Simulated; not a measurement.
Crystal: EuFe2P2.

```
Eu Fe P
1.0
    -1.88799    1.88799    5.40115
     1.88799   -1.88799    5.40115
     1.88799    1.88799   -5.40115
Eu Fe P
1 2 2
Direct
  0.00000 0.00000 0.00000
  0.25000 0.75000 0.50000
  0.75000 0.25000 0.50000
  0.34931 0.34931 0.00000
  0.65069 0.65069 0.00000
```

The cell is a database's computed one.

```yaml
Program: an electronic-structure code
Task: single point
Functional: PBEsol
Potentials_or_basis: built-in PAW
Cutoff: "420 eV (not typed: the program's choice for these potentials)"
k_mesh: 10 × 10 × 10
Occupations: fermi-dirac, width 0.05 eV
Spin: collinear spin, ferromagnetic start
Starting_moments: "[7.0, 3.0, 3.0, 0.0, 0.0] μB"
```

On this cell: pressure -3.6 GPa; largest force 0.363 eV/Å; net moment 6.78 μB per cell; site moments Eu +6.67; Fe -0.04; P -0.02 μB; band gap on the k mesh none (metal or under the smearing width).

The same run follows on a disturbed copy (atoms moved at random, drawn with an rms of 0.05 Å):

```xyz
5
Lattice="-1.8880 1.8880 5.4011 1.8880 -1.8880 5.4011 1.8880 1.8880 -5.4011" Properties=species:S:1:pos:R:3 pbc="T T T"
Eu   -0.0122    0.0200   -0.0024
Fe    1.9185   -0.0081    2.6474
Fe   -0.0037    1.8664    2.7538
P     0.0059    0.0400    3.7619
P     0.0188   -0.0189    7.0445
```

Q: What does the disturbed cell give?

A: The energy (extrapolated to zero smearing) moves by +17.7 meV/atom; pressure -2.5 GPa; largest force 1.243 eV/Å; net moment 6.77 μB per cell; site moments Eu +6.66; Fe -0.05, -0.04; P -0.02 μB; band gap on the k mesh none (metal or under the smearing width).

Forces in eV/Å, atoms in the order of the input:
```
Eu   0.080 -0.060  0.010
Fe  -0.488 -0.153  0.665
Fe   0.431  0.930 -0.704
P    0.210 -0.952  0.669
P   -0.233  0.236 -0.640
```

Stress tensor (GPa, compression positive):
```
-4.49  0.03  0.94
 0.03  0.12 -2.06
 0.94 -2.06 -3.16
```

Caveats: spin-orbit coupling is left out, which moves the levels of the heavy elements; without U or exact exchange the f levels are misplaced, which can close gaps and shift moments and volumes; only a ferromagnetic start was run, and an antiferromagnetic order may lie lower in energy; the PAW data sets come from PBE, with cores solved anew for the run's functional, which leaves a small shift of forces and pressure.

Timing: of two timed runs behind this (PBEsol single point; inputs of 5 atoms), the shorter needed 53 s of wall time and the longer 6.1 min, on 2 threads of Arm Neoverse V1. Launch command: `dft run input.yaml --threads 2 --pin off --max-ram 5632MiB --backend cpu --events-out ev --progress --plain --runs-dir out`. The hosts were shared with other jobs. The program was a development build.
